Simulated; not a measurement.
**SbAs under changes of volume**

One of the cells (26.599 Å³/atom); the others are scaled copies at fixed shape and fractional positions:

```
Sb As
1.0
     2.03271    1.17359    3.71659
    -2.03271    1.17359    3.71659
     0.00000   -2.34718    3.71659
Sb As
1 1
Direct
  0.77090 0.77090 0.77090
  0.22910 0.22910 0.22910
```

The cell is a database's computed one.

```yaml
Program: an electronic-structure code
Functional: PBE
Potentials_or_basis: built-in PAW polarizable
Cutoff: "420 eV (not typed: the program's choice for these potentials)"
k_mesh: 8 × 8 × 8
Occupations: fermi-dirac, width 0.05 eV
Spin: no spin polarisation
```

| volume (Å³/atom) | energy over the lowest point (meV/atom) | pressure (GPa) | largest force (eV/Å) |
| --- | --- | --- | --- |
| 25.003 | 34.42 | 5.6 | 0.572 |
| 25.535 | 18.51 | 4.0 | 0.423 |
| 26.067 | 7.79 | 2.5 | 0.287 |
| 26.599 | ? | ? | ? |
| 27.131 | 0.00 | -0.1 | 0.043 |
| 27.663 | 2.04 | -1.2 | 0.066 |
| 28.194 | 7.51 | -2.1 | 0.167 |

Question: What does the run at 26.599 Å³/atom give?

Answer: Energy over the lowest point 1.78 meV/atom; pressure 1.1 GPa; largest force 0.160 eV/Å.

Worked out: A Birch-Murnaghan fit of order 3 (a polynomial in V^(-2/3)) to the other rows has its minimum at 27.10 Å³/atom with B0 = V·E''(V) = 59 GPa and B' = 4.2 at fixed shape and positions, which overstates the stiffness. It gives 1.78 meV/atom at 26.599 Å³/atom, against the run's 1.78, and -dE/dV = 1.2 GPa, against 1.1.

Energies are extrapolated to zero smearing.

Cost: 7 timed runs behind this (PBE single point; inputs of 2 atoms) took 2 to 3.3 s of wall time each (median 2.5 s), on 2 threads of AMD EPYC 7B13 (Zen 3). Launch command: `dft run input.yaml --threads 2 --pin off --max-ram 5120MiB --backend cpu --events-out ev --progress --plain --runs-dir out`. The hosts were shared, so the times are rough. The program was a development build.
